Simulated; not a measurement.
Ta₂C: how the free axis answers a strain

Ta₂C, P-3m1, a = 3.122 Å, c = 4.962 Å. The structure is a COD entry; whether it is the stable form wasn't checked. The program: PBE, PAW, 420 eV, Γ-centred 15×15×8 mesh on 3 atoms, Gaussian smearing 0.10 eV; no spin polarisation. Series: biaxial strain in the a-b plane, c and atoms relaxed; x is the strain in per cent. y is the change of c in per cent of 4.962 Å.

```
x (%) y (%)
 -3.0   1.77
 -2.0   1.17
 -1.0   0.58
  0.0   0.00
  1.0  -0.53
  2.0      ?
  3.0  -1.61
```

Fit y = c1 x + c2 x² to the other rows, say what c1 measures, and predict the missing y.

Least squares on the rows shown. y = −0.5632 x + 0.009248 x². With no stress along c, c1 = −2C13/C33 = -0.563. At x = 2.0 the fit asked for gives -1.09 %. The run gave -1.08 %, so the fit is 0.01 % too low, within the rms miss on the fitted rows (0.01 %).

Spin–orbit coupling is left out, which can shift energies with elements as heavy as these.

Wall time of the runs with 3 atoms in the input, where recorded: PBE single point, 5.8 s; PBE cell relaxation (6 runs), 30 to 34 s each. They ran on one thread (processor not recorded). This isn't a like-for-like benchmark. The program was a development build.
